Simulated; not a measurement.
**Calculated ³⁹K NMR of the central transition for K2SnH12N6**

Cell: a computed structure from the Materials Project (it need not be an observed phase), taken as it stands.

Space group R-3:H (No. 148); a = 6.5414, c = 20.1162 Å, γ = 120.00°.

```csv
site,Wyckoff,site symmetry,x,y,z
K,6c,3.,0.0000,0.0000,0.1804
Sn,3a,-3.,0.0000,0.0000,0.0000
H4,18f,1,0.8493,0.1257,0.4089
H10,18f,1,0.2846,0.2492,0.7066
N,18f,1,0.6728,0.0669,0.4009
```

One atom of each set is listed; the run and its k-mesh use a cell of 21 atoms with edges of 7.70, 7.70, 7.70 Å.

All values are calculated (DFT, r2SCAN, plane waves and PAW, scalar-relativistic, 500 eV cutoff, Γ-centred 5×5×5 k-points, Fermi–Dirac smearing 0.02 eV), not measured.

³⁹K has I = 3/2 and Q = 60.30 mb (Pyykkö 2018); at 9.4 T its Larmor frequency is ν₀ = 18.7 MHz. Only the quadrupole interaction is simulated: positions count from each site's isotropic chemical shift, and shift anisotropy, dipolar and J coupling are left out.

(1) Give C_Q, η, the quadrupolar product P_Q = |C_Q|(1 + η²/3)^½, the second-order isotropic shift and the breadth of the pattern (static powder) for each K site.

## Answers

(1) 

```
site         first shell  C_Q (MHz)     η  P_Q (MHz)  δ_QIS (ppm)  breadth (kHz)
   K  6 N at 2.87–2.99 Å      -1.57  0.00       1.57         -177           17.2
```

δ_QIS = −(ν_Q²/30ν₀²)[I(I+1) − 3/4](1 + η²/3) × 10⁶ ppm with ν_Q = 3|C_Q|/[2I(2I−1)]; it falls as 1/B₀² in ppm, and the breadth as 1/B₀ in kHz.

An axis of threefold or higher order runs through K, so V_zz lies along it and η is zero.

The largest force is 0.4 eV/Å, so the atoms aren't at the calculated equilibrium and relaxing them would move these values.

Hardware: 1 thread of Arm Neoverse V1 (aarch64; 8 cores open to the job, memory cap 2.5 GiB, no GPU), a shared host with a load of 0.5 a core. Wall time 65 s, CPU time 65 s, peak memory 1.6 GiB.
